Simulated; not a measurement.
# Ga3Co: computed properties

These are results of an electronic-structure code, DFT PBE, scalar-relativistic, plane waves, PAW, not measurements.

Plane waves to 420 eV, a k mesh through Γ of 6×6×6 on the computed 16-atom cell and Gaussian smearing (0.10 eV); no spin polarisation.

The structure is relaxed at this level of theory with its symmetry kept. Whether it is the stable form of this composition wasn't checked.

Symmetry: P4_2/mnm, No. 136, tetragonal system. Conventional cell: a = 6.261 Å, b = 6.261 Å, c = 6.482 Å, α = 90.00°, β = 90.00°, γ = 90.00°. Around Ga (site symmetry m) lie 3 Co at 2.38 to 2.49 Å and 1 Ga at 2.69 Å. Ga (site symmetry 2/m) has 2 Co at 2.37 Å as nearest neighbours. Co (site symmetry m2m) has 8 Ga at 2.37 to 2.49 Å as nearest neighbours.

| Quantity | Value |
| --- | --- |
| Volume per atom | 15.88 Å³ |
| Formation energy from the elements' standard states (uncorrected) | -0.257 eV/atom |
| Kohn–Sham band gap | none (metal) |
| Density of states at the Fermi level | 3.52 states/eV per cell |
| Löwdin character within 0.5 eV of the Fermi level | Co 3d 52 %, Ga 4p 37 %, Ga 4s 9 % |
| Bulk modulus | 98 GPa |
| Its pressure derivative | 4.7 |

A ferromagnetic start lost its moments in a first run, so spin was left out; other magnetic orders weren't tried.

Cost: 11 of the runs behind this (inputs of 2 to 16 atoms) took 28 to 78 s of wall time each (median 61 s), on 1 to 4 threads (processor not recorded). Among them: PBE single point, 53 s on 4 threads; PBE fixed-volume relaxation (7 runs), 58 to 77 s each on 4 threads; PBE cell relaxation, 78 s on 4 threads. This isn't a like-for-like benchmark. The program was a development build.
